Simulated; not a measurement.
A surface is cut from this relaxed crystal of TiGe2:

```
Ti Ge
1.0
     0.00000    4.36626    4.26296
     2.49620    0.00000    4.26296
     2.49620    4.36626    0.00000
Ti Ge
2 4
Direct
  0.00000 0.00000 0.00000
  0.25000 0.25000 0.25000
  0.66833 0.66833 0.33167
  0.33167 0.33167 0.66833
  0.58167 0.58167 0.91833
  0.91833 0.91833 0.58167
```

Miller indices refer to the conventional cell of Fddd (No. 70), a = 4.992 Å, b = 8.526 Å, c = 8.733 Å, α = 90.00°, β = 90.00°, γ = 90.00°.

The (100) slab of 9 planes, 10.0 Å thick with 15 Å of vacuum as cut; outer planes TiGe2 (top) and TiGe2 (bottom).

These are results of DFT PBEsol, scalar-relativistic, plane waves, PAW, not measurements. Settings: cutoff 420 eV, Γ-centred mesh 6×6×1 on the computed 27-atom cell, Gaussian smearing of 0.10 eV; no spin polarisation. A dipole correction removes the field between periodic images along c.

The work function read from the bulk's Fermi level differs by 0.45 eV, so the slab's middle doesn't match the bulk reference (too thin, or relaxed to another structure or magnetic state).

With the atoms at the bulk's places:

For the slab as cut, the surface energy (mean of both faces) is 1.95 J/m² and the work function is 3.94 eV.

(1) What changes when all atoms relax within this surface cell and its symmetry?

Answers

(1) The energy falls by 0.171 J/m² a face, and the largest move is 0.33 Å.

| Property | Result |
| --- | --- |
| Surface energy (mean of both faces) | 1.78 J/m² |
| Work function | 4.09 eV |

| plane (bottom to top) | atoms | spacing to next, bulk (Å) | relaxed (Å) | change (%) | rumpling (Å) |
| --- | --- | --- | --- | --- | --- |
| 1 | TiGe2 | 1.248 | 1.078 | -13.6 | 0.194 |
| 2 | TiGe2 | 1.248 | 1.343 | +7.6 | 0.356 |
| 3 | TiGe2 | 1.248 | 1.255 | +0.6 | 0.106 |
| 4 | TiGe2 | 1.248 | 1.285 | +3.0 | 0.049 |
| 5 | TiGe2 | 1.248 | 1.285 | +3.0 | 0.000 |
| 6 | TiGe2 | 1.248 | 1.255 | +0.6 | 0.049 |
| 7 | TiGe2 | 1.248 | 1.343 | +7.6 | 0.106 |
| 8 | TiGe2 | 1.248 | 1.078 | -13.6 | 0.356 |
| 9 | TiGe2 |  |  |  | 0.194 |

Wall times, where recorded: PBEsol single point (2 runs, 6 to 27 atoms), 7.6 s to 2.9 min each on 4 threads of AMD EPYC 7R43 (Zen 3); PBEsol cell relaxation (6 atoms), 6.5 min on one thread of Arm Neoverse V1; PBEsol relaxation (27 atoms), 14 min on 4 threads of AMD EPYC 7R43 (Zen 3). Launch command of the longest: `dft run input.yaml --threads 4 --pin off --max-ram 10240MiB --backend cpu --events-out ev --progress --plain --runs-dir out`. The times give a sense of scale, and aren't a controlled comparison. The hosts were shared with other jobs. The program was a development build.
